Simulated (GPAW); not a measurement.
# SnS2 (Berndtite-2T) (P-3m1) in GPAW: further runs

Aim: see how the results for SnS2 (Berndtite-2T) move with the level of theory and the settings. Levels: PBE, WC. Tasks: band structure.

Program: GPAW 26.7.0. These are calculated values, not measurements. Logs are shortened: lines on timing, memory, paths and dates and some standing lists are left out, and cuts for length are marked. The log counts tension as positive stress, the text compression.

**1. The crystal as given**

It takes space group P-3m1 (No. 164, trigonal). Conventional cell: a = 3.639 Å, b = 3.639 Å, c = 5.868 Å, α = 90.00°, β = 90.00°, γ = 120.00°. Around Sn (site symmetry -3m) lie 6 S at 2.56 Å. S (site symmetry 3m) has 3 Sn at 2.56 Å as nearest neighbours.

**2. Band structure, PBE**

File run.py:

```python
from ase.dft.bandgap import bandgap
from ase.io import read, write
from gpaw import GPAW

atoms = read('SnS2.cif')

calc = GPAW(mode='fd',
            h=0.16,
            xc='PBE',
            kpts={'size': (6, 6, 3), 'gamma': True},
            occupations={'name': 'fermi-dirac', 'width': 0.05},
            nbands=24,
            convergence={'density': 1e-05, 'energy': 1e-05},
            maxiter=150,
            txt='gpaw.txt')
atoms.calc = calc
energy = atoms.get_potential_energy()
forces = atoms.get_forces()
calc.write('gs.gpw')
write('result.traj', atoms)
print(f'Energy: {energy:.6f} eV')
print('Forces (eV/A):')
print(forces.round(4))
print('Fermi level:', round(calc.get_fermi_level(), 4), 'eV')
print(f'Gap: {bandgap(calc)[0]:.4f} eV, direct: {bandgap(calc, direct=True)[0]:.4f} eV')

path = atoms.cell.bandpath('GMKGALHA,LM,KH', npoints=100, eps=1e-4)
bs_calc = calc.fixed_density(kpts=path, symmetry='off', nbands=38,
                             convergence={'bands': 'CBM+6.0', 'eigenstates': 1e-6}, txt='bands.txt')
bs = bs_calc.band_structure()
bs.write('bs.json')
print(f'Gap on the path: {bandgap(bs_calc)[0]:.4f} eV')
```

File SnS2.cif:

```cif
data_SnS2
_cell_length_a 3.63900000
_cell_length_b 3.63900000
_cell_length_c 5.86800000
_cell_angle_alpha 90.00000000
_cell_angle_beta 90.00000000
_cell_angle_gamma 120.00000000
_space_group_name_H-M_alt 'P1'
_space_group_name_Hall 'P 1'
_space_group_IT_number 1
loop_
_space_group_symop_operation_xyz
'x,y,z'
loop_
_atom_site_label
_atom_site_type_symbol
_atom_site_symmetry_multiplicity
_atom_site_Wyckoff_symbol
_atom_site_fract_x
_atom_site_fract_y
_atom_site_fract_z
_atom_site_occupancy
Sn1 Sn 1 a 0.0000000000 0.0000000000 0.0000000000 1
S1 S 1 a 0.6666666667 0.3333333333 0.7500000000 1
S2 S 1 a 0.3333333333 0.6666666667 0.2500000000 1
```

Potentials or basis: GPAW PAW data sets (gpaw-data 1.2.1), fd.

Run with:

```bash
OMP_NUM_THREADS=1 python run.py
```

gpaw.txt:

```text
__  _  _
 | _ |_)|_||  |
 |__||  | ||/\| - 26.7.0

Input parameters:
  mode=FD(),
  convergence={'density': 1e-05, 'energy': 1e-05},
  h=0.16,
  kpts=MonkhorstPack(size=(6, 6, 3), gamma=True),
  maxiter=150,
  nbands=24,
  occupations=Occupations(name='fermi-dirac', width=0.05),
  xc=XC(name='PBE')

Diagonalizing LCAO Hamiltonian
Converting LCAO to fd mode

            S

         S

       Sn

Atoms  # Å, Bohr magnetons
|   | symbol |         x |        y |        z |    initial magnetic moments |
|---|--------|-----------|----------|----------|-----------------------------|
| 0 |     Sn |  0.000000 | 0.000000 | 0.000000 | ( 0.0000,  0.0000,  0.0000) |
| 1 |      S |  1.819500 | 1.050489 | 4.401000 | ( 0.0000,  0.0000,  0.0000) |
| 2 |      S | -0.000000 | 2.100978 | 1.467000 | ( 0.0000,  0.0000,  0.0000) |

Unit cell  # Å
| periodic |         x |        y |        z |  lengths |     angles |
|----------|-----------|----------|----------|----------|------------|
|      yes |  3.639000 | 0.000000 | 0.000000 | 3.639000 |  90.000000 |
|      yes | -1.819500 | 3.151466 | 0.000000 | 3.639000 |  90.000000 |
|      yes |  0.000000 | 0.000000 | 5.868000 | 5.868000 | 120.000000 |

Number of symmetries: 12
Symmetry operations  # r_c * U_cc + t_c -> r_c
|    | kind |            matrix            |
|----|------|------------------------------|
|  0 |  σ   |  1, 1, 0,  0,-1, 0,  0, 0, 1 |
|  1 |  S6  |  1, 1, 0, -1, 0, 0,  0, 0,-1 |
|  2 |  E   |  1, 0, 0,  0, 1, 0,  0, 0, 1 |
|  3 |  C2  |  1, 0, 0, -1,-1, 0,  0, 0,-1 |
|  4 |  C2  |  0, 1, 0,  1, 0, 0,  0, 0,-1 |
|  5 |  C3  |  0, 1, 0, -1,-1, 0,  0, 0, 1 |
|  6 |  S6  |  0,-1, 0,  1, 1, 0,  0, 0,-1 |
|  7 |  σ   |  0,-1, 0, -1, 0, 0,  0, 0, 1 |
|  8 |  σ   | -1, 0, 0,  1, 1, 0,  0, 0, 1 |
|  9 |  i   | -1, 0, 0,  0,-1, 0,  0, 0,-1 |
| 10 |  C3  | -1,-1, 0,  1, 0, 0,  0, 0, 1 |
| 11 |  C2  | -1,-1, 0,  0, 1, 0,  0, 0,-1 |

BZ-sampling:
  Number of BZ points: 108
  Number of IBZ points: 17

  Monkhorst-Pack size: [6, 6, 3]
  Monkhorst-Pack shift: [0.08333333333333333, 0.08333333333333333, 0.0]

K-points  # in reciprocal-cell coordinates
|     |                                coordinates |     weight |
|-----|--------------------------------------------|------------|
|   0 | (  0.00000000,   0.00000000,   0.00000000) | 0.00925926 |
|   1 | (  0.00000000,   0.00000000,   0.33333333) | 0.01851852 |
|   2 | (  0.16666667,   0.00000000,  -0.33333333) | 0.05555556 |
|   3 | (  0.16666667,   0.00000000,   0.00000000) | 0.05555556 |
|   4 | (  0.16666667,   0.00000000,   0.33333333) | 0.05555556 |
|   5 | (  0.33333333,  -0.16666667,   0.00000000) | 0.05555556 |
|   6 | (  0.33333333,  -0.16666667,   0.33333333) | 0.11111111 |
|   7 | (  0.33333333,   0.00000000,  -0.33333333) | 0.05555556 |
|   8 | (  0.33333333,   0.00000000,   0.00000000) | 0.05555556 |
|   9 | (  0.33333333,   0.00000000,   0.33333333) | 0.05555556 |
| ... |                                            |            |
|  16 | (  0.50000000,   0.50000000,   0.33333333) | 0.05555556 |

Uniform wave function grid shape: (np.int64(20), np.int64(20), np.int64(36))
Spin-components: 1 (collinear spins)
Bands:           24
Projectors:      16
Spin-degeneracy: 2
Datatype:        complex128

Parallelization:
  kpt:    1
  domain: 1
  band:   1

Density:
  Valence electrons: 26.0
  Components: 1
  Grid points: [20 20 36]
  Charge: 0.0  # |e|

Potential:
  Grid points: [20 20 36]

species:
  Sn:
    name:    Tin
    Z:       50.0
    valence: 14
    core:    36
    charge:  0.0  # [|e|]
    compensation charges:
      type: gauss
      rc: 0.38  # [Å]
      lmax: 2
    cutoffs:
      filter: 2.23  # [Å]
      core: 2.35  # [Å]
    projectors
    | kind |    occ | energy [eV] | rcut [Å] |
    |------|--------|-------------|----------|
    |   5s |  2.000 |     -10.538 |    1.201 |
    |   5p |  2.000 |      -3.696 |    1.270 |
    |   4d | 10.000 |     -25.845 |    1.185 |
    |    s |        |      16.674 |    1.201 |
    |    p |        |      23.515 |    1.270 |
    |    d |        |       1.367 |    1.185 |

    Using partial waves for Sn as LCAO basis

  S:
    name:    Sulfur
    Z:       16.0
    valence: 6
    core:    10
    charge:  0.0  # [|e|]
    compensation charges:
      type: gauss
      rc: 0.24  # [Å]
      lmax: 2
    cutoffs:
      filter: 1.77  # [Å]
      core: 1.66  # [Å]
    projectors
    | kind |    occ | energy [eV] | rcut [Å] |
    |------|--------|-------------|----------|
    |   3s |  2.000 |     -17.254 |    0.974 |
    |   3p |  4.000 |      -7.008 |    0.979 |
    |    s |        |       9.957 |    0.974 |
    |    p |        |      20.203 |    0.979 |
    |    d |        |       0.000 |    0.900 |

    Using partial waves for S as LCAO basis

Reference energy: -189725.933102  # eV

eigensolver:
  PPCG
  Converge bands: occupied
  niter=2

density mixing:
  MSR1-Mixer
  Pratt-step length: 0.05
  Maximum mixing coefficient: 0.75
  Old densities: 10
  SVD Regularization: 0.005
  Good broyden scale: 1.0
  Trust region scale: 1.0
  Backstep threshold: 4.0
  History deletion threshold: 6.0
  Fourier metric: weight=20.0, sigma=0.015

occupation numbers:
  Fermi-Dirac:
    width: 0.0500  # eV

FastPoissonSolver using
    Stencil: 8*3+1=25 point O(h^6) finite-difference Laplacian
    FFT axes: [np.int64(0), np.int64(1), np.int64(2)]
    FST axes: []

xc functional:
  name: PBE with 2 nearest neighbor stencil
interpolation: tri-quintic # 5. degree polynomial

convergence criteria:
- Maximum integral of absolute [dens]ity change: 1e-05 electrons / valence electron
- Maximum [total energy] change in last 3 cyles: 1e-05 eV / valence electron
- Maximum integral of absolute [eigenst]ate change: 4e-08 eV^2 / valence electron
maximum number of iterations: 150

SCF iterations
|iter     | |      energy | eigst |  dens |
|---------|-|-------------|-------|-------|
|iter:   1| |  -13.712357 | +0.63 |       |
|iter:   2| |  -13.669351 | -0.51 | -1.14 |
|iter:   3| |  -13.398542 | -0.75 | -1.18 |
|iter:   4| |  -13.330424 | -1.55 | -1.53 |
|iter:   5| |  -13.319393 | -1.99 | -1.86 |
|iter:   6| |  -13.319572 | -2.85 | -2.39 |
|iter:   7| |  -13.319609c| -3.86 | -3.27 |
|iter:   8| |  -13.319614c| -4.72 | -3.74 |
|iter:   9| |  -13.319615c| -5.43 | -4.31 |
|iter:  10| |  -13.319615c| -6.23 | -4.83 |
|iter:  11| |  -13.319615c| -6.96 | -5.53c|
|iter:  12| |  -13.319615c| -7.67c| -5.86c|

Converged in 12 steps
Energy contributions relative to reference atoms: (reference = -189725.933102)

Energy contributions:
  Kinetic:          24.135307
  Coulomb:         -21.909962
  Zero:              0.248362
  External:          0.000000
  Xc:              -15.793322
  Entropy:          -0.000000
  Spinorbit:         0.000000
  ----------------------------
  Free energy:     -13.319615
  Extrapolated:    -13.319615

dipole moment: (-6.043056, -10.466880, -19.489229)  # |e|*Ang

Fermi level: 5.501
Eigenvalues  # (at kpt = [0.000, 0.000, 0.000])
| band index |      eig [eV] | occ [0-2] |
|------------|---------------|-----------|
|          0 |       -16.178 |     2.000 |
|        ... |               |           |
|          5 |        -9.091 |     2.000 |
|          6 |        -7.007 |     2.000 |
|          7 |        -0.870 |     2.000 |
|          8 |         4.127 |     2.000 |
|          9 |         4.127 |     2.000 |
|         10 |         4.410 |     2.000 |
[... 8 lines left out ...]
|         19 |        14.278 |     0.000 |
|         20 |        15.479 |     0.000 |
|        ... |               |           |
|         23 |        16.846 |     0.000 |

Gap: 1.443 eV
Transition (v -> c):
  (s=0, k=0, n=12, [0.00, 0.00, 0.00]) -> (s=0, k=16, n=13, [0.50, 0.50, 0.33])
Direct/indirect transitions are different
Direct gap: 1.979 eV
Transition at: (s=0, k=0, n=12, [0.00, 0.00, 0.00])

Forces  # eV/Ang
|        x |        y |        z |
|----------|----------|----------|
|  0.00000 |  0.00000 |  0.00000 |  # Sn   0
|  0.00000 |  0.00000 | -0.19925 |  # S    1
| -0.00000 | -0.00000 |  0.19925 |  # S    2

# Writing to gs.gpw (mode='')
```

Wall time 4.5 min (1 thread of AMD EPYC 9R45 (Zen 5), shared host); peak memory 1.5 GiB.

What came out:

* Free energy: -13.3196 eV
* Largest force: 0.199 eV/Å
* Band gap on the k mesh: 1.44 eV, indirect (least direct gap 1.98 eV)
* Band gap along the path: 1.43 eV, indirect (least direct gap 1.95 eV)

Forces in eV/Å, atoms in the order of the input:
```
Sn   0.000  0.000  0.000
S    0.000  0.000 -0.199
S    0.000  0.000  0.199
```

Levels at the corners of the path, in eV from the valence-band top:
| point | band 10 | band 11 | band 12 | band 13 | band 14 | band 15 | band 16 | band 17 |
| --- | --- | --- | --- | --- | --- | --- | --- | --- |
| Γ | -0.67 | -0.39 | -0.39 | -0.01 | 1.97 | 3.63 | 5.42 | 5.42 |
| M | -2.78 | -2.59 | -1.06 | -0.31 | 1.72 | 4.46 | 5.91 | 6.11 |
| K | -3.60 | -3.26 | -1.44 | -1.44 | 2.04 | 6.97 | 6.97 | 7.74 |
| Γ | -0.67 | -0.39 | -0.39 | -0.01 | 1.97 | 3.63 | 5.42 | 5.42 |
| A | -0.76 | -0.76 | -0.25 | -0.25 | 3.13 | 3.71 | 5.15 | 5.15 |
| L | -2.43 | -1.84 | -0.76 | -0.67 | 1.50 | 4.67 | 5.52 | 6.34 |
| H | -4.12 | -3.64 | -0.37 | -0.37 | 3.08 | 5.35 | 5.35 | 7.08 |
| A | -0.76 | -0.76 | -0.25 | -0.25 | 3.13 | 3.71 | 5.15 | 5.15 |
| L | -2.43 | -1.84 | -0.76 | -0.67 | 1.50 | 4.67 | 5.52 | 6.34 |
| M | -2.78 | -2.59 | -1.06 | -0.31 | 1.72 | 4.46 | 5.91 | 6.11 |
| K | -3.60 | -3.26 | -1.44 | -1.44 | 2.04 | 6.97 | 6.97 | 7.74 |
| H | -4.12 | -3.64 | -0.37 | -0.37 | 3.08 | 5.35 | 5.35 | 7.08 |

Caveat: the real-space grid adds noise to forces; spin-orbit coupling is left out, which moves the levels of the heavy elements.

(Part 1 of 2 ends here.)
